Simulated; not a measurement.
LaCu$_{2}$, DFT, PBE, PAW with other files of the program's library (source dft), scalar-relativistic, on 1 thread of Arm Neoverse V2 (shared host).

Command: `dft run input.yaml --threads 1 --pin off --max-ram 3072MiB --backend cpu --events-out ev --progress --plain --runs-dir out`

```yaml
crystal:
  lattice:
    - [4.345, 0.0, 0.0]
    - [-2.1725, 3.7628803794, 0.0]
    - [0.0, 0.0, 3.819]
  atoms:
    - { symbol: La, position: [0.0, 0.0, 0.0] }
    - { symbol: Cu, position: [0.2133333333, 0.6066666667, 0.5] }
    - { symbol: Cu, position: [0.7866666667, 0.3933333333, 0.5] }
kpoints:
  mp_grid: { grid: [8, 8, 8] }
scf:
  occupations: { method: fermi_dirac, width: 0.05 }
hamiltonian:
  xc: pbe
  pseudopotentials: { kind: paw, source: dft }
output:
  forces: true
  stress: true
  eigenvalues: true
```

(1) How large is the problem that the program sets up?

(2) About how long does it take, and how much memory?

## Answers

(1) 105 irreducible k-points, 2633 plane waves at Γ, 30 bands.

(2) 42 s of wall time for 15 SCF iterations, with a peak of 0.59 GiB. Times on shared machines scatter by tens of per cent.
